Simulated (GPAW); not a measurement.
Runs of GPAW 26.7.0 on SnO2 (Cassiterite). It takes space group P4_2/mnm (No. 136, tetragonal). Conventional cell: a = 4.738 Å, b = 4.738 Å, c = 3.187 Å, α = 90.00°, β = 90.00°, γ = 90.00°. Sn (site symmetry mmm) has 6 O at 2.05 to 2.06 Å as nearest neighbours. O (site symmetry m2m) has 3 Sn at 2.05 to 2.06 Å as nearest neighbours. 

```csv
task,level,potentials or basis,spin,cell,k mesh,cutoff (eV),smearing,maxiter,response ecut,response k mesh,response bands,kernels,other keys,mesh quality,gap on the mesh (eV),pressure (GPa),largest force (eV/Å)
single point,LDA,"the program's PAW data sets (release 1.2.1) made for this functional, pw",off,"atoms moved at random, drawn with an rms of 0.02 Å",4 × 4 × 5,650,fermi-dirac 0.01 eV,150,-,-,-,-,-,coarse,1.16,-4.9,0.67
dielectric tensor,LDA,"the program's PAW data sets (release 1.2.1) made for this functional, pw",off,"atoms moved at random, drawn with an rms of 0.02 Å",4 × 4 × 5,650,fermi-dirac 0.05 eV,80,80 eV,4 × 4 × 6,74,"["RPA", "LR0.3", "LR0.1"]","several, not listed",not flagged,1.16,-,-
energy-loss spectrum,LDA,"the program's PAW data sets (release 1.2.1) made for this functional, pw",off,"atoms moved at random, drawn with an rms of 0.02 Å",4 × 4 × 5,650,fermi-dirac 0.001 eV,150,40 eV,3 × 3 × 4,122,-,-,coarse,1.16,-,-
band structure,TASK,"GPAW PAW data sets (gpaw-data 1.2.1), pw","SOC, no magnetisation",as given,4 × 4 × 5,800,fermi-dirac 0.05 eV,150,-,-,-,-,-,coarse,(a),(b),0.33
relaxation of cell and atoms,r2SCAN,"GPAW PAW data sets (gpaw-data 1.2.1), pw",off,relaxed to 20 GPa,4 × 4 × 5,800,fermi-dirac 0.05 eV,150,-,-,-,-,-,coarse,2.88,20.1,0.02
relaxation of cell and atoms,PBEsol+D4,"PAW data sets generated in the run's folder for this functional, pw",off,relaxed to -2 GPa,4 × 4 × 5,800,fermi-dirac 0.05 eV,150,-,-,-,-,-,coarse,1.02,-2.0,-
optical spectrum,LDA,"the program's PAW data sets (release 1.2.1) made for this functional, pw",off,"atoms moved at random, drawn with an rms of 0.02 Å",4 × 4 × 5,650,fermi-dirac 0.001 eV,150,40 eV,4 × 4 × 6,98,-,-,not flagged,1.16,-,-
```

**Question.** Fill in the values left out.

**Answer.** (a) 2.92; (b) 11.0.

Caveats: some runs use coarse meshes; spin-orbit coupling is left out, which moves the levels of the heavy elements (some runs); the long-wavelength limit can be off by a per cent or two (some runs); the PAW data sets were made with another functional, which shifts forces and pressure a little (some runs); the real-space grid changes only in steps as the cell moves (some runs); the cutoff is short for stress and forces, so pressures can be off by a GPa or more (some runs); the dielectric constant isn't converged in the k mesh (some runs); the highest transitions drop out of the frequency grid (some runs).

A k mesh can miss the band edges, and rows without SOC leave out spin-orbit coupling on Sn.

Timing: 7 timed runs behind this (inputs of 6 atoms) took 80 s to 26 min of wall time each (median 9.1 min), on one thread of Arm Neoverse V1 or Arm Neoverse V2. Of these: LDA single point, 80 s; PBEsol+D4 cell relaxation, 5.2 min; TASK band structure, 12 min; r2SCAN cell relaxation, 26 min. Each time covers all that its run computed. The hosts were shared with other jobs, which can slow a run.
